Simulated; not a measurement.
K4ZnP2: levels and charges under dearer methods

A database entry relaxed whole under r2SCAN at zero pressure (R-3m, No. 166):

```
CELL_PARAMETERS angstrom
2.81660 1.62616 8.69416
-2.81660 1.62616 8.69416
0.00000 -3.25233 8.69416
ATOMIC_POSITIONS crystal
K 0.38447 0.38447 0.38447
K 0.61553 0.61553 0.61553
K 0.20833 0.20833 0.20833
K 0.79167 0.79167 0.79167
Zn 0.00000 0.00000 0.00000
P 0.08410 0.08410 0.08410
P 0.91590 0.91590 0.91590
```

Its volume is 34.13 Å³ an atom, -1.2 % against the entry's 34.53, a cell as deposited in COD (1989).

Single points on this cell with plane-wave PAW DFT (r2SCAN 500 eV, hybrids 420 eV; fermi-dirac occupations of width 0.020 eV; no moments): r2SCAN on a 6×6×6 Γ-centred mesh; HSE06 on a 4×4×4 Γ-centred mesh; PBE0 on a 4×4×4 Γ-centred mesh.

Problem. How do gap, pressure and charges move from level to level?

Solution. The runs give:

```json
{"level": "r2SCAN", "gap (eV), or kind": "1.34", "pressure (GPa)": "0.0", "Bader charge of K (e)": "+0.76", "Bader charge of Zn (e)": "+0.09", "Bader charge of P (e)": "-1.56"}
{"level": "HSE06", "gap (eV), or kind": "1.63", "pressure (GPa)": "0.4", "Bader charge of K (e)": "+0.75", "Bader charge of Zn (e)": "+0.15", "Bader charge of P (e)": "-1.58"}
{"level": "PBE0", "gap (eV), or kind": "2.27", "pressure (GPa)": "0.3", "Bader charge of K (e)": "+0.75", "Bader charge of Zn (e)": "+0.16", "Bader charge of P (e)": "-1.59"}
```

Under r2SCAN the gap is 1.34 eV, over mesh and band path. HSE06 moves it by +0.29 eV and PBE0 by +0.94 eV; PBE0 keeps its exact exchange at long range, which widens the gap over HSE06's by 0.64 eV on their common mesh.

Caveats: the relaxation kept the start's symmetry; HSE06 is read on its mesh and at the zone's corners, PBE0 on its mesh alone; hybrid pressures are good to a few tenths of a GPa; pressure is positive in compression.

Time and hardware: 4 timed runs behind this (inputs of 7 atoms) took 84 s to 11 min of wall time each, on 2 threads of Intel Xeon Platinum 8259CL (Skylake/Cascade Lake). Launch command: `dft run input.yaml --threads 2 --pin off --max-ram 5632MiB --backend cpu --events-out ev --progress --plain --runs-dir out`. The hosts were shared, and the program was a development build.
